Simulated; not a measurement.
The system is MnS.

```
CELL_PARAMETERS angstrom
0.00000 2.47346 2.47346
2.47346 0.00000 2.47346
2.47346 2.47346 0.00000
ATOMIC_POSITIONS crystal
Mn 0.00000 0.00000 0.00000
S 0.75000 0.75000 0.75000
```

The cell is a database's computed one.

Base run:

* Program: an electronic-structure code
* Functional: LDA
* Potentials or basis: JTH PAW LDA
* Cutoff: 1290 eV
* Density cutoff: 6450 eV
* k mesh: 9 × 9 × 9
* Occupations: gaussian, width 0.15 eV
* Spin: collinear spin, ferromagnetic start
* Starting moments: [4.0, 0.0] μB
* Hubbard terms: Mn d U = 4.5 eV

Its results: band gap on the k mesh none (metal or under the smearing width); pressure 36.4 GPa; net moment 4.03 μB per cell; site moments Mn +3.35; S +0.02 μB.

Task: The run is repeated on the same cell with these changes: potentials or basis from JTH PAW LDA to built-in PAW; cutoff from 1290 eV to 420 eV; density cutoff from 6450 eV to 1680 eV; occupations from gaussian, width 0.15 eV to fermi-dirac, width 0.05 eV; hubbard projectors from atomic to ortho-atomic (the default). What comes out?

Result: Band gap on the k mesh none (metal or under the smearing width); pressure 46.2 GPa; net moment 4.53 μB per cell; site moments Mn +3.71; S +0.08 μB.

Caveats: the magnetic or orbital state may not be the lowest; the pressure on the cell as given is tens of GPa; a cell with one magnetic atom can't hold antiferromagnetic order, which such compounds often take; the PAW data sets come from PBE, with cores solved anew for the run's functional, which leaves a small shift of forces and pressure (some runs).

Not every run made on this cell is shown here.

Run times: of two timed runs behind this (LDA+U band structure; inputs of 2 atoms), the shorter needed 6.2 s of wall time and the longer 25 s, on 2 threads of AMD EPYC 7B13 (Zen 3) or Arm Neoverse V2. The hosts were shared with other jobs. The program was a development build.
